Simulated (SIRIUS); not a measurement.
The system is Ac.

```
Ac
1.0
     0.00000    2.65550    2.65550
     2.65550    0.00000    2.65550
     2.65550    2.65550    0.00000
Ac
1
Direct
  0.00000 0.00000 0.00000
```

```yaml
Program: SIRIUS 7.12.0
Task: single point
Functional: PBE
Potentials_or_basis: PseudoDojo 0.4.1 PBE standard (scalar relativistic) with in-house actinide files
Cutoff: 871 eV
Density_cutoff: 3483 eV
k_mesh: 9 × 9 × 9
Occupations: fermi-dirac, width 0.05 eV
Spin: no spin polarisation
```

On this cell: pressure 6.3 GPa; band gap on the k mesh none (metal or under the smearing width).

The same run follows on a disturbed copy (cell strained at random at fixed volume):

```
Ac
1.0
    -0.04606    2.66445    2.78222
     2.51965   -0.00122    2.73737
     2.53683    2.63678   -0.01839
Ac
1
Direct
  0.98796 0.00686 0.99481
```

**Question.** What changes?

**Answer.** The energy (extrapolated to zero smearing) moves by +16.6 meV/atom; pressure 6.3 GPa; band gap on the k mesh none (metal or under the smearing width).

Stress tensor (GPa, compression positive):
```
 7.61  0.39  0.72
 0.39  6.54 -0.29
 0.72 -0.29  4.90
```

Caveats: spin-orbit coupling is left out, which moves the levels of the heavy elements.

Of two timed runs behind this (PBE single point), the shorter took 65 s of wall time and the longer 11 min, on one thread of Intel Xeon Platinum 8375C (Ice Lake). The hosts were shared with other jobs.
